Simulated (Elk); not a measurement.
YSb, DFT, PBE, all-electron APW+lo, Dirac cores, scalar-relativistic bands (Elk 11.2.3 with local patches), run on 1 thread of Arm Neoverse N1 on a shared host.

The cell is the one relaxed in the Materials Project (mp-215), not relaxed further here; entries there can be hypothetical.

Command: `OMP_NUM_THREADS=1 elk`

```
tasks
  0
  110
  115
  10

xctype
  20

rgkmax
  7.5

gmaxvr
  14

lmaxapw
  9

lmaxo
  8

lmaxi
  3

nrmtscf
  2

nempty
  4

epspot
  1e-06

epsengy
  0.0001

maxscl
  60

swidth
  0.0005

stype
  3

lradstp
  4

mixtype
  3

hmaxvr
  4

tforce
  .false.

autolinengy
  .true.

sppath
  './'

avec
  0.00000000000 5.86908990053 5.86908990053
  5.86908990053 0.00000000000 5.86908990053
  5.86908990053 5.86908990053 0.00000000000

atoms
  2
  'Y.in'
  1
  0.500000000000 0.500000000000 0.500000000000   0.000 0.000 0.000
  'Sb.in'
  1
  0.000000000000 0.000000000000 0.000000000000   0.000 0.000 0.000

ngridk
  9 9 9

wplot
  120 100 1
  -0.55 0.3
```

Muffin-tin radii: Sb 2.60, Y 2.60 bohr.

How large is the problem that the program sets up?

35 irreducible k-points, a basis of 197 functions at the first k-point.

Estimate the wall time and the peak memory.

45 s of wall time for 17 SCF iterations, with a peak of 0.09 GiB. Times on shared machines scatter by tens of per cent.
